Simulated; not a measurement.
YSb:

```
Sb Y
1.0
     0.00000    3.09500    3.09500
     3.09500    0.00000    3.09500
     3.09500    3.09500    0.00000
Sb Y
1 1
Direct
  0.00000 0.00000 0.00000
  0.50000 0.50000 0.50000
```

| Quantity | Value |
| --- | --- |
| Program | unnamed code |
| Task | relaxation of cell and atoms |
| Functional | RPBE |
| Dispersion | D4 |
| Potentials or basis | built-in PAW |
| Cutoff | 420 eV (not typed: the program's choice for these potentials) |
| k mesh | 8 × 8 × 8 |
| Occupations | fermi-dirac, width 0.05 eV |
| Spin | no spin polarisation |

At the start: volume 29.65 Å³/atom.

How do energy, volume and symmetry change on relaxing?

It ends after 5 steps and the volume is 28.78 Å³/atom (-2.9 %); space group Fm-3m (No. 225, to 0.05 Å).

Step by step:
| step | energy change (eV) | largest force (eV/Å) | volume (Å³) |
| --- | --- | --- | --- |
| 1 | 0.0000 | 0.0000 | 59.29 |
| 2 | -0.0045 | 0.0000 | 56.30 |
| 3 | -0.0101 | 0.0000 | 57.62 |
| 4 | -0.0101 | 0.0000 | 57.57 |
| 5 | -0.0099 | 0.0000 | 57.57 |

Final structure:
```yaml
crystal:
  lattice:
    - [0.00000, 3.06464, 3.06464]
    - [3.06464, 0.00000, 3.06464]
    - [3.06464, 3.06464, 0.00000]
  atoms:
    - { symbol: Sb, position: [0.00000, 0.00000, 0.00000] }
    - { symbol: Y, position: [0.50000, 0.50000, 0.50000] }
```

Caveat: the plane-wave basis is chosen anew once the cell has moved, so the energies of steps on either side of that aren't comparable; pairwise dispersion overbinds metals, which lowers pressure and volume; the PAW data sets come from PBE, with cores solved anew for the run's functional, which leaves a small shift of forces and pressure.

Timing: the RPBE+D4 cell relaxation behind this (2 atoms in its input) needed 4.1 s (wall time) on 2 threads of Intel Xeon Platinum 8488C (Sapphire Rapids), with a peak memory of 0.42 GiB. Command: `dft run input.yaml --threads 2 --pin off --max-ram 5632MiB --backend cpu --events-out ev --progress --plain --runs-dir out`. The host was shared, and the program was a development build.
